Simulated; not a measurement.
Strain response of SnSb

Method: DFT PBEsol, scalar-relativistic, plane waves, PAW. Run with 420 eV cutoff, 9×9×4 k-mesh, Gaussian smearing of 0.10 eV, no spin polarisation.

Starting point, cell and atoms relaxed:

```yaml
crystal:
  lattice:
    - [4.30229, 0.00000, 0.00000]
    - [-2.15115, 3.72589, 0.00000]
    - [0.00000, 0.00000, 10.54730]
  atoms:
    - { symbol: Sn, position: [0.00000, 0.00000, 0.00000] }
    - { symbol: Sn, position: [0.66667, 0.33333, 0.33333] }
    - { symbol: Sn, position: [0.33333, 0.66667, 0.66667] }
    - { symbol: Sb, position: [0.66667, 0.33333, 0.83333] }
    - { symbol: Sb, position: [0.33333, 0.66667, 0.16667] }
    - { symbol: Sb, position: [0.00000, 0.00000, 0.50000] }
```

Deformation: biaxial strain in the a-b plane, with the length and tilt of c and the atoms relaxed, all within the symmetry that the strain leaves. Energies are extrapolated to zero smearing. On this cell's mesh the reference holds a stress of up to 0.22 GPa.

A cell with an odd number of electrons and no spin polarisation is a metal by construction and may be lower with spin.

Give the structure at -4.5 %.

```yaml
crystal:
  lattice:
    - [4.10869, 0.00000, 0.00000]
    - [-2.05434, 3.55823, 0.00000]
    - [0.00000, 0.00000, 11.17722]
  atoms:
    - { symbol: Sn, position: [0.00000, 0.00000, 0.00000] }
    - { symbol: Sn, position: [0.66667, 0.33333, 0.33333] }
    - { symbol: Sn, position: [0.33333, 0.66667, 0.66667] }
    - { symbol: Sb, position: [0.66667, 0.33333, 0.83333] }
    - { symbol: Sb, position: [0.33333, 0.66667, 0.16667] }
    - { symbol: Sb, position: [0.00000, 0.00000, 0.50000] }
```
Space group R-3m (166), 20.7 meV/atom over the relaxed crystal.

Wall time of the runs with 6 atoms in the input, where recorded: PBEsol single point, 41 s; PBEsol cell relaxation (5 runs), 2.7 to 3.2 min each. They ran on one thread (processor not recorded). Launch command: `dft run input.yaml --threads 1 --pin off --max-ram 1331MiB --backend cpu --events-out ev --progress --plain --runs-dir out`. Each time covers all that its run computed. The program was a development build.
